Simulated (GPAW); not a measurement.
# SnS (F-43m) in GPAW: single point with PBE

Aim: the single point of SnS with PBE.

All numbers are computed with GPAW 26.7.0; they aren't measurements. Logs are shortened: lines on timing, memory, paths and dates and some standing lists are left out, and cuts for length are marked. The log counts tension as positive stress, the text compression.

## 1. The crystal as given

The structure is cubic, space group F-43m (No. 216). The conventional cell has a = 6.530 Å, b = 6.530 Å, c = 6.530 Å, α = 90.00°, β = 90.00°, γ = 90.00°. Sn (site symmetry -43m) has 4 S at 2.83 Å as nearest neighbours. S (site symmetry -43m) has 4 Sn at 2.83 Å as nearest neighbours.

Measurements of this composition are mostly on another form, of space group No. 62.

## 2. Single point, PBE

File run.py:

```python
from ase.dft.bandgap import bandgap
from ase.io import read, write
from ase.units import GPa
from gpaw import GPAW, PW

atoms = read('POSCAR')

calc = GPAW(mode=PW(450),
            xc='PBE',
            kpts={'size': (6, 6, 6), 'gamma': True},
            occupations={'name': 'fermi-dirac', 'width': 0.05},
            nbands=19,
            maxiter=120,
            txt='gpaw.txt')
atoms.calc = calc
energy = atoms.get_potential_energy()
forces = atoms.get_forces()
stress = atoms.get_stress()
calc.write('gs.gpw')
write('result.traj', atoms)
print(f'Energy: {energy:.6f} eV')
print('Forces (eV/A):')
print(forces.round(4))
print('Stress (GPa):', (stress / GPa).round(3))
print('Fermi level:', round(calc.get_fermi_level(), 4), 'eV')
print(f'Gap: {bandgap(calc)[0]:.4f} eV, direct: {bandgap(calc, direct=True)[0]:.4f} eV')
```

File POSCAR:

```
SnS
1.0
    0.0000000000      3.2651420000      3.2651420000
    3.2651420000      0.0000000000      3.2651420000
    3.2651420000      3.2651420000      0.0000000000
Sn S
1 1
Direct
    0.0000000000      0.0000000000      0.0000000000
    0.2500000000      0.2500000000      0.2500000000
```

Potentials or basis: GPAW PAW data sets (gpaw-data 1.2.1), pw.

The run is started by

```bash
OMP_NUM_THREADS=1 python run.py
```

gpaw.txt:

```text
__  _  _
 | _ |_)|_||  |
 |__||  | ||/\| - 26.7.0

Input parameters:
  mode=PW(ecut=450.00000000000006),
  kpts=MonkhorstPack(size=(6, 6, 6), gamma=True),
  maxiter=120,
  nbands=19,
  occupations=Occupations(name='fermi-dirac', width=0.05),
  xc=XC(name='PBE')

Diagonalizing LCAO Hamiltonian
Converting LCAO to pw mode

            S

       Sn

Atoms  # Å, Bohr magnetons
|   | symbol |        x |        y |        z |    initial magnetic moments |
|---|--------|----------|----------|----------|-----------------------------|
| 0 |     Sn | 0.000000 | 0.000000 | 0.000000 | ( 0.0000,  0.0000,  0.0000) |
| 1 |      S | 1.632571 | 1.632571 | 1.632571 | ( 0.0000,  0.0000,  0.0000) |

Unit cell  # Å
| periodic |        x |        y |        z |  lengths |    angles |
|----------|----------|----------|----------|----------|-----------|
|      yes | 0.000000 | 3.265142 | 3.265142 | 4.617608 | 60.000000 |
|      yes | 3.265142 | 0.000000 | 3.265142 | 4.617608 | 60.000000 |
|      yes | 3.265142 | 3.265142 | 0.000000 | 4.617608 | 60.000000 |

Number of symmetries: 24
Symmetry operations  # r_c * U_cc + t_c -> r_c
|    | kind |            matrix            |
|----|------|------------------------------|
|  0 |  E   |  1, 0, 0,  0, 1, 0,  0, 0, 1 |
|  1 |  σ   |  1, 0, 0,  0, 0, 1,  0, 1, 0 |
|  2 |  σ   |  1, 0,-1,  0, 1,-1,  0, 0,-1 |
|  3 |  C3  |  1, 0,-1,  0, 0,-1,  0, 1,-1 |
|  4 |  C3  |  1,-1, 0,  0,-1, 1,  0,-1, 0 |
|  5 |  σ   |  1,-1, 0,  0,-1, 0,  0,-1, 1 |
|  6 |  σ   |  0, 1, 0,  1, 0, 0,  0, 0, 1 |
|  7 |  C3  |  0, 1, 0,  0, 0, 1,  1, 0, 0 |
|  8 |  C2  |  0, 1,-1,  1, 0,-1,  0, 0,-1 |
|  9 |  S4  |  0, 1,-1,  0, 0,-1,  1, 0,-1 |
| 10 |  C3  |  0, 0, 1,  1, 0, 0,  0, 1, 0 |
| 11 |  σ   |  0, 0, 1,  0, 1, 0,  1, 0, 0 |
| 12 |  S4  |  0, 0,-1,  1, 0,-1,  0, 1,-1 |
| 13 |  C3  |  0, 0,-1,  0, 1,-1,  1, 0,-1 |
| 14 |  S4  |  0,-1, 1,  1,-1, 0,  0,-1, 0 |
| 15 |  C2  |  0,-1, 1,  0,-1, 0,  1,-1, 0 |
| 16 |  C3  |  0,-1, 0,  1,-1, 0,  0,-1, 1 |
| 17 |  S4  |  0,-1, 0,  0,-1, 1,  1,-1, 0 |
| 18 |  S4  | -1, 1, 0, -1, 0, 1, -1, 0, 0 |
| 19 |  C3  | -1, 1, 0, -1, 0, 0, -1, 0, 1 |
| 20 |  C3  | -1, 0, 1, -1, 1, 0, -1, 0, 0 |
| 21 |  S4  | -1, 0, 1, -1, 0, 0, -1, 1, 0 |
| 22 |  σ   | -1, 0, 0, -1, 1, 0, -1, 0, 1 |
| 23 |  C2  | -1, 0, 0, -1, 0, 1, -1, 1, 0 |

BZ-sampling:
  Number of BZ points: 216
  Number of IBZ points: 16

  Monkhorst-Pack size: [6, 6, 6]
  Monkhorst-Pack shift: [0.08333333333333333, 0.08333333333333333, 0.08333333333333333]

K-points  # in reciprocal-cell coordinates
|     |                                coordinates |     weight |
|-----|--------------------------------------------|------------|
|   0 | (  0.00000000,   0.00000000,   0.00000000) | 0.00462963 |
|   1 | (  0.16666667,   0.16666667,   0.00000000) | 0.02777778 |
|   2 | (  0.16666667,   0.16666667,   0.16666667) | 0.03703704 |
|   3 | (  0.33333333,   0.16666667,   0.16666667) | 0.05555556 |
|   4 | (  0.33333333,   0.33333333,  -0.33333333) | 0.05555556 |
|   5 | (  0.33333333,   0.33333333,   0.00000000) | 0.02777778 |
|   6 | (  0.33333333,   0.33333333,   0.16666667) | 0.11111111 |
|   7 | (  0.33333333,   0.33333333,   0.33333333) | 0.03703704 |
|   8 | (  0.50000000,   0.33333333,  -0.33333333) | 0.11111111 |
|   9 | (  0.50000000,   0.33333333,  -0.16666667) | 0.05555556 |
| ... |                                            |            |
|  15 | (  0.50000000,   0.50000000,   0.50000000) | 0.01851852 |

Plane wave coefficients: 1527
Cutoff: 450.00000000000006 eV

Spin-components: 1 (collinear spins)
Bands:           19
Projectors:      11
Spin-degeneracy: 2
Datatype:        complex128

Parallelization:
  kpt:    1
  domain: 1
  band:   1

Density:
  Valence electrons: 20.0
  Components: 1
  Grid points: [24 24 24]
  Charge: 0.0  # |e|

Potential:
  Grid points: [24 24 24]

species:
  Sn:
    name:    Tin
    Z:       50.0
    valence: 14
    core:    36
    charge:  0.0  # [|e|]
    compensation charges:
      type: gauss
      rc: 0.38  # [Å]
      lmax: 2
    cutoffs:
      filter: 2.23  # [Å]
      core: 2.35  # [Å]
    projectors
    | kind |    occ | energy [eV] | rcut [Å] |
    |------|--------|-------------|----------|
    |   5s |  2.000 |     -10.538 |    1.201 |
    |   5p |  2.000 |      -3.696 |    1.270 |
    |   4d | 10.000 |     -25.845 |    1.185 |
    |    s |        |      16.674 |    1.201 |
    |    p |        |      23.515 |    1.270 |
    |    d |        |       1.367 |    1.185 |

    Using partial waves for Sn as LCAO basis

  S:
    name:    Sulfur
    Z:       16.0
    valence: 6
    core:    10
    charge:  0.0  # [|e|]
    compensation charges:
      type: gauss
      rc: 0.24  # [Å]
      lmax: 2
    cutoffs:
      filter: 1.77  # [Å]
      core: 1.66  # [Å]
    projectors
    | kind |    occ | energy [eV] | rcut [Å] |
    |------|--------|-------------|----------|
    |   3s |  2.000 |     -17.254 |    0.974 |
    |   3p |  4.000 |      -7.008 |    0.979 |
    |    s |        |       9.957 |    0.974 |
    |    p |        |      20.203 |    0.979 |
    |    d |        |       0.000 |    0.900 |

    Using partial waves for S as LCAO basis

Reference energy: -178868.313205  # eV

eigensolver:
  PPCG
  Converge bands: occupied
  niter=2

density mixing:
  MSR1-Mixer
  Pratt-step length: 0.05
  Maximum mixing coefficient: 0.75
  Old densities: 10
  SVD Regularization: 0.005
  Good broyden scale: 1.0
  Trust region scale: 1.0
  Backstep threshold: 4.0
  History deletion threshold: 6.0
  Fourier metric: weight=20.0, sigma=0.015

occupation numbers:
  Fermi-Dirac:
    width: 0.0500  # eV

poisson solver:
  ecut: 3600.0000000000005  # eV

xc functional:
  name: PBE with 2 nearest neighbor stencil

convergence criteria:
- Maximum [total energy] change in last 3 cyles: 0.0005 eV / valence electron
- Maximum integral of absolute [dens]ity change: 0.0001 electrons / valence electron
- Maximum integral of absolute [eigenst]ate change: 4e-08 eV^2 / valence electron
maximum number of iterations: 120

SCF iterations
|iter     | |      energy | eigst |  dens |
|---------|-|-------------|-------|-------|
|iter:   1| |   -8.965173 | -0.29 |       |
|iter:   2| |   -8.830069 | -2.06 | -1.13 |
|iter:   3| |   -8.450550 | -1.76 | -1.18 |
|iter:   4| |   -8.450804 | -3.68 | -1.80 |
|iter:   5| |   -8.451450c| -4.00 | -2.09 |
|iter:   6| |   -8.451495c| -5.68 | -3.08 |
|iter:   7| |   -8.451510c| -6.61 | -3.48 |
|iter:   8| |   -8.451511c| -7.86c| -4.36c|

Converged in 8 steps
Energy contributions relative to reference atoms: (reference = -178868.313205)

Energy contributions:
  Kinetic:          10.207588
  Coulomb:         -11.527899
  Zero:              0.089270
  External:          0.000000
  Xc:               -7.219969
  Entropy:          -0.001001
  Spinorbit:         0.000000
  ----------------------------
  Free energy:      -8.452011
  Extrapolated:     -8.451511

dipole moment: (-24.202277, -24.202277, -24.202277)  # |e|*Ang

Fermi level: 3.279
Eigenvalues  # (at kpt = [0.000, 0.000, 0.000])
| band index |      eig [eV] | occ [0-2] |
|------------|---------------|-----------|
|          0 |       -18.426 |     2.000 |
|        ... |               |           |
|          2 |       -18.426 |     2.000 |
|          3 |       -18.412 |     2.000 |
|          4 |       -18.412 |     2.000 |
|          5 |        -9.757 |     2.000 |
|          6 |        -1.760 |     2.000 |
|          7 |         0.839 |     2.000 |
[... 9 lines left out ...]
|         17 |        12.360 |     0.000 |
|         18 |        12.360 |     0.000 |

Gap: 0.313 eV
Transition (v -> c):
  (s=0, k=9, n=9, [0.50, 0.33, -0.17]) -> (s=0, k=12, n=10, [0.50, 0.50, 0.00])
Direct/indirect transitions are different
Direct gap: 0.735 eV
Transition at: (s=0, k=12, n=9, [0.50, 0.50, 0.00])

Forces  # eV/Ang
|        x |       y |       z |
|----------|---------|---------|
| -0.00000 | 0.00000 | 0.00000 |  # Sn   0
| -0.00000 | 0.00000 | 0.00000 |  # S    1

Stress tensor  # eV/Ang^3
|         x |        y |         z |
|-----------|----------|-----------|
|  0.005521 | 0.000000 | -0.000000 |
|  0.000000 | 0.005521 |  0.000000 |
| -0.000000 | 0.000000 |  0.005521 |

# Writing to gs.gpw (mode='')
```

It took 23 s on 1 thread of Intel Xeon at 2.50GHz (Skylake/Cascade Lake), shared host; peak memory 0.15 GiB.

What came out:

```
Free energy            : -8.4520 eV
Pressure               : -0.9 GPa
Band gap on the k mesh : 0.31 eV, indirect (least direct gap 0.74 eV)
```

Caveat: the cutoff is short for stress and forces, so pressures can be off by a GPa or more; spin-orbit coupling is left out, which moves the levels of the heavy elements.
